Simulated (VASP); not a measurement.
Crystal: SrFeO3.

```
Sr Fe O
1.0
     3.82881    0.00000    0.00000
     0.00000    3.82881    0.00000
     0.00000    0.00000    3.82881
Sr Fe O
1 1 3
Direct
  0.00000 0.00000 0.00000
  0.50000 0.50000 0.50000
  0.50000 0.50000 0.00000
  0.50000 0.00000 0.50000
  0.00000 0.50000 0.50000
```

The cell is a database's computed one.

Base run:

```yaml
Program: VASP 6.6.1
Functional: AM05
Potentials_or_basis: VASP PAW PBE potentials, release 64 (Sr_sv, Fe, O)
Cutoff: 520 eV
k_mesh: 5 × 5 × 5
Occupations: fermi-dirac, width 0.05 eV
Spin: collinear spin, ferromagnetic start
Starting_moments: "[0.0, 3.0, 0.0, 0.0, 0.0] μB"
```

Its results: pressure -5.1 GPa; net moment 3.10 μB per cell; site moments Sr +0.01; Fe +2.57; O +0.12 μB.

Task: The run is repeated on the same cell with these changes: functional from AM05 to BLYP. What comes out?

Result: Pressure 7.2 GPa; net moment 3.09 μB per cell; site moments Sr +0.01; Fe +2.55; O +0.12 μB.

BLYP binds less tightly than AM05, so the same cell stands under more pressure.

Caveats: the PAW data sets were made with another functional, which shifts forces and pressure a little; a cell with one magnetic atom can't hold antiferromagnetic order, which such compounds often take.

Wall-clock times with 5 atoms in the input: AM05 band structure, 3.1 min; BLYP band structure, 3.7 min. They ran on one MPI rank of Intel Xeon Platinum 8559C (Emerald Rapids). Launch command: `mpirun -np 1 vasp_std > vasp.out`. This isn't a like-for-like benchmark. The hosts were shared with other jobs, which can slow a run.
